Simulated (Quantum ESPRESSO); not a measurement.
The system is CuO (Tenorite).

```
CELL_PARAMETERS angstrom
2.34185 -1.71130 0.00000
2.34185 1.71130 0.00000
-0.85003 0.00000 5.05787
ATOMIC_POSITIONS crystal
Cu 0.50631 0.99109 0.50005
Cu 0.99695 0.51187 0.00777
O 0.41258 0.58217 0.75430
O 0.57936 0.40935 0.25162
```

The cell isn't the ideal one: atoms moved at random, drawn with an rms of 0.05 Å.

Below is the output of Quantum ESPRESSO 7.5 for this cell. Logs are shortened: lines on timing, memory, paths and dates and some standing lists are left out, and cuts for length are marked.

```text
This program is part of the open-source Quantum ESPRESSO suite
     for quantum simulation of materials; please cite
         "P. Giannozzi et al., J. Phys.:Condens. Matter 21 395502 (2009);
         "P. Giannozzi et al., J. Phys.:Condens. Matter 29 465901 (2017);
         "P. Giannozzi et al., J. Chem. Phys. 152 154105 (2020);
     in publications or presentations arising from this work. More details at

     file Cu.paw.z_11.ld1.psl.v1.0.0-low.upf: wavefunction(s)  4S 3D renormalized
     file O.pbe-n-kjpaw_psl.0.1.UPF: wavefunction(s)  2P renormalized

     K-points division:     npool     =       2
     Subspace diagonalization in iterative solution of the eigenvalue problem:
     a serial algorithm will be used

     G-vector sticks info
     --------------------
     sticks:   dense  smooth     PW     G-vecs:    dense   smooth      PW
     Sum        1005     495    163                42647    15061    2695

     Using Slab Decomposition

     bravais-lattice index     =            0
     lattice parameter (alat)  =       5.4811  a.u.
     unit-cell volume          =     273.5769 (a.u.)^3
     number of atoms/cell      =            4
     number of atomic types    =            2
     number of electrons       =        34.00
     number of Kohn-Sham states=           25
     kinetic-energy cutoff     =      55.0000  Ry
     charge density cutoff     =     440.0000  Ry
     scf convergence threshold =      8.0E-10
     mixing beta               =       0.5000
     number of iterations used =            8  plain     mixing
     Exchange-correlation= SLA  PW   PBX  PBC
                           (   1   4   3   4   0   0   0)

     celldm(1)=   5.481121  celldm(2)=   0.000000  celldm(3)=   0.000000
     celldm(4)=   0.000000  celldm(5)=   0.000000  celldm(6)=   0.000000

     crystal axes: (cart. coord. in units of alat)
               a(1) = (   0.807400  -0.590005   0.000000 )
               a(2) = (   0.807400   0.590005   0.000000 )
               a(3) = (  -0.293064   0.000000   1.743802 )

     reciprocal axes: (cart. coord. in units 2 pi/alat)
               b(1) = (  0.619272 -0.847451  0.104075 )
               b(2) = (  0.619272  0.847451  0.104075 )
               b(3) = ( -0.000000  0.000000  0.573460 )

     PseudoPot. # 1 for Cu read from file:
     Cu.paw.z_11.ld1.psl.v1.0.0-low.upf
     Pseudo is Projector augmented-wave + core cor, Zval = 11.0
     Generated using &quot;atomic&quot; code by A. Dal Corso  v.6.3MaX
     Shape of augmentation charge: PSQ
     Using radial grid of 1199 points,  6 beta functions with:
                l(1) =   0
                l(2) =   0
                l(3) =   1
                l(4) =   1
                l(5) =   2
                l(6) =   2
     Q(r) pseudized with 0 coefficients

     PseudoPot. # 2 for O  read from file:
     O.pbe-n-kjpaw_psl.0.1.UPF
     Pseudo is Projector augmented-wave + core cor, Zval =  6.0
     Generated using "atomic" code by A. Dal Corso  v.5.0.99 svn rev. 10869
     Shape of augmentation charge: BESSEL
     Using radial grid of 1095 points,  4 beta functions with:
                l(1) =   0
                l(2) =   0
                l(3) =   1
                l(4) =   1
     Q(r) pseudized with 0 coefficients

     atomic species   valence    mass     pseudopotential
     Cu               11.00    63.54600     Cu( 1.00)
     O                 6.00    15.99900     O ( 1.00)

     No symmetry found

   Cartesian axes

     site n.     atom                  positions (alat units)
         1        Cu     tau(   1) = (   0.2550495  -0.3039817   0.8719811  )
         2        Cu     tau(   2) = (   0.4085411   0.3038024   0.0135424  )
         3        O      tau(   3) = (   0.5821063   0.1000613   1.3153566  )
         4        O      tau(   4) = (   0.7245381  -0.1003085   0.4387824  )

     number of k points=   252  Fermi-Dirac smearing, width (Ry)=  0.0037

     Number of k-points >= 100: set verbosity='high' to print them.

     Dense  grid:    42647 G-vectors     FFT dimensions: (  40,  40,  72)

     Smooth grid:    15061 G-vectors     FFT dimensions: (  25,  25,  45)

     Initial potential from superposition of free atoms

     starting charge      33.9995, renormalised to      34.0000
     Starting wfcs are   26 randomized atomic wfcs
     Checking if some PAW data can be deallocated...

     Self-consistent Calculation

     iteration #  1     ecut=    55.00 Ry     beta= 0.50
     Davidson diagonalization with overlap
     ethr =  1.00E-02,  avg # of iterations =  4.7

     total energy              =    -508.88925965 Ry
     estimated scf accuracy    <       1.03027028 Ry
[... 71 lines left out ...]
     iteration # 12     ecut=    55.00 Ry     beta= 0.50
     Davidson diagonalization with overlap
     ethr =  1.80E-11,  avg # of iterations =  2.9

     End of self-consistent calculation

     Number of k-points >= 100: set verbosity='high' to print the bands.

     the Fermi energy is     9.8522 ev

!    total energy              =    -509.39143263 Ry
     total all-electron energy =     -6920.844750 Ry
     estimated scf accuracy    <          6.1E-11 Ry
     smearing contrib. (-TS)   =      -0.00141206 Ry
     internal energy E=F+TS    =    -509.39002058 Ry

     The total energy is F=E-TS. E is the sum of the following terms:
     one-electron contribution =     -82.12413438 Ry
     hartree contribution      =      81.62556784 Ry
     xc contribution           =    -104.00843472 Ry
     ewald contribution        =    -206.14224079 Ry
     one-center paw contrib.   =    -198.74077853 Ry

     convergence has been achieved in  12 iterations

     Forces acting on atoms (cartesian axes, Ry/au):

     atom    1 type  1   force =    -0.00165287    0.00553360    0.01563782
     atom    2 type  1   force =    -0.00743927    0.00086297   -0.01339479
     atom    3 type  2   force =     0.00363478   -0.01465840   -0.00425451
     atom    4 type  2   force =     0.00545736    0.00826184    0.00201148

     Total force =     0.029354     Total SCF correction =     0.000018

     Computing stress (Cartesian axis) and pressure

          total   stress  (Ry/bohr**3)                   (kbar)     P=       52.19
   0.00035469  -0.00001332  -0.00010483           52.18       -1.96      -15.42
  -0.00001332   0.00042625  -0.00003312           -1.96       62.70       -4.87
  -0.00010483  -0.00003312   0.00028349          -15.42       -4.87       41.70

=------------------------------------------------------------------------------=
   JOB DONE.
=------------------------------------------------------------------------------=
```

What input gives this log?

Single point with PBE, no spin polarisation. The files as run (others can give the same):

pw.in
```
&CONTROL
  calculation = 'scf'
  prefix = 'pwscf'
  outdir = './tmp'
  pseudo_dir = './pseudo'
  tprnfor = .true.
  tstress = .true.
  disk_io = 'nowf'
/
&SYSTEM
  ibrav = 0
  nat = 4
  ntyp = 2
  ecutwfc = 55
  ecutrho = 440
  nbnd = 25
  occupations = 'smearing'
  smearing = 'fd'
  degauss = 0.00367493
/
&ELECTRONS
  conv_thr = 8d-10
  electron_maxstep = 120
  mixing_beta = 0.5
/
ATOMIC_SPECIES
Cu    63.5460 Cu.paw.z_11.ld1.psl.v1.0.0-low.upf
O     15.9990 O.pbe-n-kjpaw_psl.0.1.UPF
CELL_PARAMETERS angstrom
   2.3418500000   -1.7113000000    0.0000000000
   2.3418500000    1.7113000000    0.0000000000
  -0.8500274268    0.0000000000    5.0578693947
ATOMIC_POSITIONS crystal
Cu     0.5063060000   -0.0089130000    0.5000460000
Cu    -0.0030500000    0.5118650000    0.0077660000
O      0.4125810000    0.5821750000    0.7543040000
O      0.5793590000    0.4093460000    0.2516240000
K_POINTS automatic
10 10 5 0 0 0
```

Potentials or basis: SSSP 1.3 efficiency PBE.
The run is started by
```console
$ OMP_NUM_THREADS=1 mpirun -n 2 pw.x -nk 2 -in pw.in > pw.out
```

Caveat: the run has no spin polarisation; semilocal functionals often make such compounds metallic where correlation or magnetic order opens a gap, which also shifts bond lengths.

Cost: the PBE single point behind this (4 atoms in its input) needed 95 s of wall time on 2 MPI ranks of Arm Neoverse V1. The host was shared, so the time is rough.
